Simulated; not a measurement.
CsI, 2 atoms in the cell. It takes space group Pm-3m (No. 221, cubic). Conventional cell: a = 4.567 Å, b = 4.567 Å, c = 4.567 Å, α = 90.00°, β = 90.00°, γ = 90.00°. Cs (site symmetry m-3m) is surrounded by 8 I at 3.95 Å. I (site symmetry m-3m) is surrounded by 8 Cs at 3.95 Å. 

```yaml
Program: an electronic-structure code
Task: single point
Functional: RPBE
Potentials_or_basis: built-in PAW
Cutoff: "420 eV (not typed: the program's choice for these potentials)"
k_mesh: 6 × 6 × 6
Occupations: gaussian, width 0.05 eV
Spin: no spin polarisation
```

Potentials or basis: built-in PAW.

Launch:

```console
$ dft run input.yaml --threads 2 --pin off --max-ram 5632MiB --backend cpu --events-out ev --progress --plain --runs-dir out
```

Hardware: 2 threads of Intel(R) Xeon(R) Processor @ 2.50GHz (Skylake/Cascade Lake) (shared host).

Q: Estimate the wall time of this run.

A: Wall time 2.5 s on 2 threads of Intel(R) Xeon(R) Processor @ 2.50GHz (Skylake/Cascade Lake), with other jobs on the host, peak memory 0.39 GiB. Counts: scf iterations 6, plane waves 1863, k points 20, bands 17.
